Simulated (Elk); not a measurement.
# Density of states of K

```yaml
crystal:
  lattice:
    - [4.76240, 0.00000, 0.00000]
    - [-2.38120, 4.12436, 0.00000]
    - [0.00000, 0.00000, 7.82997]
  atoms:
    - { symbol: K, position: [0.33333, 0.66667, 0.25000] }
    - { symbol: K, position: [0.66667, 0.33333, 0.75000] }
```

Conventional cell: a = 4.762 Å, b = 4.762 Å, c = 7.830 Å, α = 90.00°, β = 90.00°, γ = 120.00°.

The cell is the one relaxed in the Materials Project (mp-1184755), not relaxed further here; entries there can be hypothetical.

Theory: Elk 11.2.3 with local patches, DFT, PBE, all-electron APW+lo, Dirac cores, scalar-relativistic bands.

Sampling and basis: a Γ-centred 8×8×5 k mesh, Fermi–Dirac smearing of 0.0544 eV, R·Kmax = 8 on the mean sphere radius, lmax = 10, no spin polarisation; local orbitals for empty d or f shells were added to the species files; no run of a second program bears this one out, and levels, gaps and moments can depend on Elk's basis and start.

Q: Which of the resolved shells contributes most within 0.3 eV of the Fermi level?

A: K s, with 3 % of all states there; K p follows with 2 %.

Q: Tabulate the density of states.

A: States per eV and cell, averaged over 0.4 eV, from -2.4 to 3.9 eV, with energies (bin centres) from the Fermi level; empty bins are left out. The partial columns, the largest 3 alone, are parts inside the muffin-tin spheres by angular momentum, or the part between the spheres (interstitial), summed over atoms of an element.
```json
{"E (eV)": "-2.3", "total": "0.01", "interstitial": "0.00", "K d": "0.00", "K p": "0.00"}
{"E (eV)": "-2.0", "total": "0.21", "interstitial": "0.20", "K d": "0.00", "K p": "0.00"}
{"E (eV)": "-1.6", "total": "0.61", "interstitial": "0.58", "K d": "0.00", "K p": "0.01"}
{"E (eV)": "-1.2", "total": "0.83", "interstitial": "0.78", "K d": "0.00", "K p": "0.01"}
{"E (eV)": "-0.8", "total": "1.07", "interstitial": "1.01", "K d": "0.00", "K p": "0.02"}
{"E (eV)": "-0.4", "total": "1.37", "interstitial": "1.28", "K d": "0.01", "K p": "0.03"}
{"E (eV)": "0.0", "total": "1.70", "interstitial": "1.58", "K d": "0.02", "K p": "0.04"}
{"E (eV)": "0.4", "total": "1.88", "interstitial": "1.75", "K d": "0.04", "K p": "0.05"}
{"E (eV)": "0.7", "total": "2.15", "interstitial": "1.99", "K d": "0.06", "K p": "0.06"}
{"E (eV)": "1.1", "total": "2.17", "interstitial": "1.98", "K d": "0.10", "K p": "0.06"}
{"E (eV)": "1.5", "total": "3.28", "interstitial": "2.95", "K d": "0.21", "K p": "0.09"}
{"E (eV)": "1.9", "total": "2.79", "interstitial": "2.46", "K d": "0.25", "K p": "0.06"}
{"E (eV)": "2.3", "total": "2.54", "interstitial": "2.20", "K d": "0.27", "K p": "0.05"}
{"E (eV)": "2.7", "total": "3.72", "interstitial": "3.15", "K d": "0.47", "K p": "0.07"}
{"E (eV)": "3.1", "total": "3.92", "interstitial": "3.20", "K d": "0.63", "K p": "0.06"}
{"E (eV)": "3.4", "total": "2.85", "interstitial": "2.23", "K d": "0.57", "K p": "0.03"}
{"E (eV)": "3.8", "total": "3.41", "interstitial": "2.56", "K d": "0.79", "K p": "0.03"}
```

Timing: the Elk run behind this (2 atoms in its input) took 4.5 min of wall time on one thread of Arm Neoverse V1. The command was `OMP_NUM_THREADS=1 elk`. The host was shared with other jobs, which can slow a run.
